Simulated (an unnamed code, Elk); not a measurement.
CsCl: strain and displacement

```
Cs Cl
1.0
     0.00000    3.51000    3.51000
     3.51000    0.00000    3.51000
     3.51000    3.51000    0.00000
Cs Cl
1 1
Cartesian
  0.0000 0.0000 0.0000
  3.5100 3.5100 3.5100
```

Atom numbers follow the list: Cs1, Cl2.

The cell is COD entry 9008620, as deposited and not checked against the literature; nothing was relaxed.

No spin–orbit coupling, which matters for the heavy atoms here.

Method: DFT, PBE, all-electron APW+lo, Dirac cores, scalar-relativistic bands in Elk 11.2.3 with local patches.

Sampling and basis: a Γ-centred 7×7×7 k mesh, Fermi–Dirac smearing of 0.0272 eV, R·Kmax = 8 on the mean sphere radius, lmax = 10, no spin polarisation; Elk's stock basis has no local orbital for empty d or f shells, so empty levels can lie too high; the unnamed code's LAPW agrees with Elk's plain run of this crystal within 0.15 eV in the gap (where the two part, Elk's levels and gaps are left out).

x, y and z are the Cartesian axes of the cell as listed; fractional coordinates follow a strain, and an engineering shear is twice the off-diagonal strain component.

Vzz stands for the principal value of largest size of the field-gradient tensor, whatever its axis.

Spin–orbit coupling is left out, which moves gradients at and beside heavy atoms by some per cent and at worst by a factor of two.

(1) One change gave: Vzz in 10²¹ V/m²: Cs1 0 → -0.64 (η = 0.00), Cl2 0 → -0.11 (η = 0.00); gap on the k mesh 4.93 → 4.86 eV. Which change was it?
A. atom 2 (Cl) moved by (0.0000, 0.0000, 0.0700) Å
B. x and y strained by -2 %, z held
C. x and y strained by +1 %, z held

## Answers

(1) C. For x and y strained by -2 %, z held: Vzz in 10²¹ V/m²: Cs1 0 → 1.41 (η = 0.00), Cl2 0 → 0.27 (η = 0.00); gap on the k mesh 4.93 → 5.02 eV. For atom 2 (Cl) moved by (0.0000, 0.0000, 0.0700) Å: Vzz in 10²¹ V/m²: Cs1 0 → -0.08 (η = 0.00), Cl2 0 → -0.03 (η = 0.00); gap on the k mesh 4.93 → 4.93 eV.

Wall times with 2 atoms in the input: unnamed code, 5.9 s, on one thread (processor not recorded). Time covers all that its run computed. The unnamed code was a development build.
